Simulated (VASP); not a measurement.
Al2O3: relaxation of cell and atoms with PBE

Al2O3:

```
Al O
1.0
     2.39880    1.38495    4.46271
    -2.39880    1.38495    4.46271
     0.00000   -2.76990    4.46271
Al O
4 6
Direct
  0.69320 0.69320 0.69320
  0.30680 0.30680 0.30680
  0.50000 0.50000 0.50000
  0.00000 0.00000 0.00000
  0.10797 0.39604 0.72036
  0.27964 0.89203 0.60396
  0.60396 0.27964 0.89203
  0.39604 0.72036 0.10797
  0.72036 0.10797 0.39604
  0.89203 0.60396 0.27964
```

Measurements of this composition are mostly on another form, of space group No. 167.

```
Program                : VASP 6.6.1
Task                   : relaxation of cell and atoms
Functional             : PBE
Potentials or basis    : VASP PAW PBE potentials, release 64 (Al, O)
Cutoff                 : 600 eV
k mesh                 : 7 × 7 × 7
Occupations            : fermi-dirac, width 0.05 eV
Spin                   : no spin polarisation
Further INCAR settings : ALGO = Fast; EDIFF = 1e-06; IBRION = 2; EDIFFG = -0.01; NSW = 40; ISIF = 3
```

* Relaxed volume: 9.20 Å³/atom
* Relaxed cell: a = 5.315 Å, b = 5.315 Å, c = 5.315 Å, α = 54.27°, β = 54.27°, γ = 54.27°
* Space group after relaxing (to 0.05 Å): R-3 (No. 148)
* Energy gained by relaxing: 7.0 meV/atom
* Ionic steps: 8
* Pressure after relaxing: 0.0 GPa
* Largest force after relaxing: 0.010 eV/Å
* Band gap on the k mesh: 5.67 eV, indirect (least direct gap 5.69 eV)

Forces in eV/Å, atoms in the order of the input:
```
Al   0.000  0.000 -0.010
Al   0.000  0.000  0.010
Al   0.000  0.000  0.000
Al   0.000  0.000  0.000
O   -0.001 -0.001 -0.004
O   -0.002  0.000  0.004
O    0.001 -0.001  0.004
O   -0.001  0.001 -0.004
O    0.002  0.000 -0.004
O    0.001  0.001  0.004
```

Step by step:
```
step  energy change (eV)  largest force (eV/Å)  pressure (GPa)  volume (Å³)
   1              0.0000                0.2432            7.63        88.96
   2             -0.0024                0.4144           -6.36        94.52
   3             -0.0677                0.1086            0.18        91.70
   4             -0.0696                0.0271            0.00        91.91
   5             -0.0696                0.0282           -0.02        91.92
   6             -0.0698                0.0179            0.04        91.93
   7             -0.0698                0.0180            0.05        91.93
   8             -0.0698                0.0095           -0.02        91.96
```

Final structure:
```yaml
crystal:
  lattice:
    - [2.42401, 1.39950, 4.51801]
    - [-2.42401, 1.39950, 4.51801]
    - [0.00000, -2.79901, 4.51801]
  atoms:
    - { symbol: Al, position: [0.69340, 0.69340, 0.69340] }
    - { symbol: Al, position: [0.30660, 0.30660, 0.30660] }
    - { symbol: Al, position: [0.50000, 0.50000, 0.50000] }
    - { symbol: Al, position: [0.00000, 0.00000, 0.00000] }
    - { symbol: O, position: [0.10782, 0.39620, 0.72049] }
    - { symbol: O, position: [0.27951, 0.89218, 0.60380] }
    - { symbol: O, position: [0.60380, 0.27951, 0.89218] }
    - { symbol: O, position: [0.39620, 0.72049, 0.10782] }
    - { symbol: O, position: [0.72049, 0.10782, 0.39620] }
    - { symbol: O, position: [0.89218, 0.60380, 0.27951] }
```

Levels at points of the mesh, in eV from the valence-band top:
```csv
k point,band 22,band 23,band 24,band 25,band 26,band 27
"(0.00, 0.00, 0.00)",-0.05,-0.01,-0.01,5.67,8.77,10.52
```

Wall time 7.4 min on 1 thread of Intel(R) Xeon(R) 6975P-C (Granite Rapids), on a shared host, peak memory 0.35 GiB.

Caveat: an odd mesh through Γ misses points on the zone boundary, where band edges often lie.
